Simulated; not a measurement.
# Settings compared: BaTe

The command:

```bash
dft run input.yaml --threads 1 --pin off --max-ram 2560MiB --backend cpu --events-out ev --progress --plain --runs-dir out
```

Input:

```yaml
crystal:
  lattice:
    - [0.0, 3.494397, 3.494397]
    - [3.494397, 0.0, 3.494397]
    - [3.494397, 3.494397, 0.0]
  atoms:
    - { symbol: Ba, position: [0.0, 0.0, 0.0] }
    - { symbol: Te, position: [0.5, 0.5, 0.5] }
  symmetry: { tolerance: 0.0003 }
kpoints:
  mp_grid: { grid: [5, 5, 5], shift: [0, 0, 0] }
magnetization:
  spin_polarized: false
scf:
  occupations: { method: fermi_dirac }
hamiltonian:
  pseudopotentials: { kind: paw }
  xc: pbesol
basis:
  ecutwfc: 420
output:
  forces: true
  stress: true
  eigenvalues: true
```

Origin of the cell: a database entry, scaled a little.

The smearing width isn't typed, so it takes its default of 0.1 eV.

Output of this run (shortened):

```
SCF iter   1: F=—  HF=-12767.706497 eV  Δρ=2.07e-3  dr2=7.60e-3
SCF iter   2: F=—  HF=-12767.703833 eV  Δρ=7.69e-4  dr2=3.66e-4
SCF iter   3: F=—  HF=-12767.703868 eV  Δρ=3.92e-4  dr2=8.67e-5
SCF iter   4: F=—  HF=-12767.703901 eV  Δρ=1.70e-4  dr2=1.65e-5
SCF iter   5: F=—  HF=-12767.703907 eV  Δρ=3.80e-5  dr2=7.86e-7
SCF iter   6: F=-12767.703907 eV  HF=-12767.703907 eV  Δρ=4.07e-6  dr2=9.28e-9
SCF 1 converged in 6 iterations: F = -12767.703907 eV  dr2 = 9.28e-9
SCF converged after 6 iterations
Free energy (F): -12767.703907 eV
Harris-Foulkes:  -12767.703907 eV  (|F-HF|=4.17e-9)
Internal energy: -12767.703851 eV  (E = F + TS)
E sigma→0 (E₀):  -12767.703879 eV
Entropy (-TS):   -0.000056 eV (-0.028 meV/atom)
Fermi energy:    7.101129 eV
--- Per-component energies (eV) ---
  E_band       = -335.336146
  E_kinetic    = 349.873944
  E_local      = -1846.054467  (includes V_loc(G=0)·N_el)
  E_nonlocal   = -249.181471
  E_hartree    = 1034.478031
  E_xc         = -290.804222
  E_vxc        = -240.540697  (∫ρ·V_xc dr)
  E_paw        = -9725.801674  (= ΣΔE_a)
  E_vpaw       = -418.388985  (= ΣTr[D̂ρ^β])
  E_aug_tail   = -0.000180  (compensation charges beyond the density's cutoff)
  E_ewald      = -2040.740061
  E_core_change = 0.526248  (= ΣΔE_core)
  E_smearing   = -0.000056  (= −TS)
  Σ components = -12767.703907   (vs F -12767.703907, Δ=0.00e0)
--- Forces (eV/Å), atoms counted from 1 ---
  atom   1  Ba    -0.000000    -0.000000    -0.000000
  atom   2  Te     0.000000     0.000000     0.000000
  max |Σ_I F_I| component: 0.0 eV/Å
--- Stress (GPa, compression-positive) ---
       -0.609855      -0.000000      -0.000000
       -0.000000      -0.609855      -0.000000
        0.000000      -0.000000      -0.609855
  P = ⅓ Tr σ = -0.6099 GPa (-6.099 kbar)
```

The same input was run again with these changes:

1. `basis.ecutrho_ratio` default → 9
2. `accuracy` default → high
3. `basis.xc_grid` default → 1
4. `magnetization` { spin_polarized: false } → { spin_polarized: true, spin_orbit: true }; `hamiltonian.pseudopotentials` { kind: paw } → { kind: nc }; `scf.max_iter` default → 60; typed moments: none

```
 run            end  SCF iterations  P (GPa)  max force component (eV/Å)  moment (μB)  ΔE(σ→0) (meV/atom)
base      converged               6    -0.61                       0.000            –                   0
   1      converged               6    -0.61                       0.000            –                0.00
   2      converged               8    -0.61                       0.000            –                0.00
   3      converged               6    -0.61                       0.000            –                0.00
   4  input refused               0        –                           –            –                   –
```

Energies are compared only where functional, datasets, charge and starting cell are the same.

Caveats of the base run: no spin-orbit coupling, though heavy elements are present.

The base run took 1.6 s on 1 thread of Intel(R) Xeon(R) Platinum 8259CL CPU @ 2.50GHz (Skylake/Cascade Lake), on a shared host, peak memory 0.4 GiB, from the program's own first density.
